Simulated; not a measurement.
## Calculated ³³S nuclear quadrupole resonance for SnPS3

Cell: a computed structure from the Materials Project (it need not be an observed phase), taken as it stands.

Space group P2_1/c (No. 14); a = 6.6306, b = 7.7314, c = 11.4074 Å, β = 124.06°.

```
site  Wyckoff  site symmetry       x       y       z
  Sn       4e              1  0.2615  0.6418  0.2234
   P       4e              1  0.6277  0.6041  0.0712
  S9       4e              1  0.8627  0.4970  0.2644
 S13       4e              1  0.7943  0.6843  0.9740
 S17       4e              1  0.4115  0.7965  0.0636
```

One atom of each set is listed.

Computed with an electronic-structure code: DFT, r2SCAN, plane waves and PAW, scalar-relativistic, 500 eV cutoff, Γ-centred 6×4×4 k-points, Fermi–Dirac smearing 0.05 eV.

³³S: I = 3/2, Q = -69.40 mb (year-2017 value). Static lattice, zero field.

**Question.** Predict the zero-field ³³S lines of each site.

**Answer.** For I = 3/2 there is one line, ν = (|C_Q|/2)(1 + η²/3)^½.

```tsv
site	atoms	V_zz (10²¹ V/m²)	C_Q (MHz)	η	line frequencies (MHz)
S9	4	17.40	-29.2	0.53	15.3
S13	4	16.28	-27.3	0.53	14.3
S17	4	16.77	-28.1	0.44	14.5
```

At S9, S13 and S17 V_zz points along its bond to P (within 4°) in each case.

The run behind this (20 atoms in its input) took 5 min on one thread of Arm Neoverse V2, with a peak memory of 2.6 GiB. The command was `dft run input.yaml --threads 1 --pin off --max-ram 3072MiB --backend cpu --events-out ev --progress --plain --runs-dir out`. The host was shared, so the time is rough. The program was a development build.
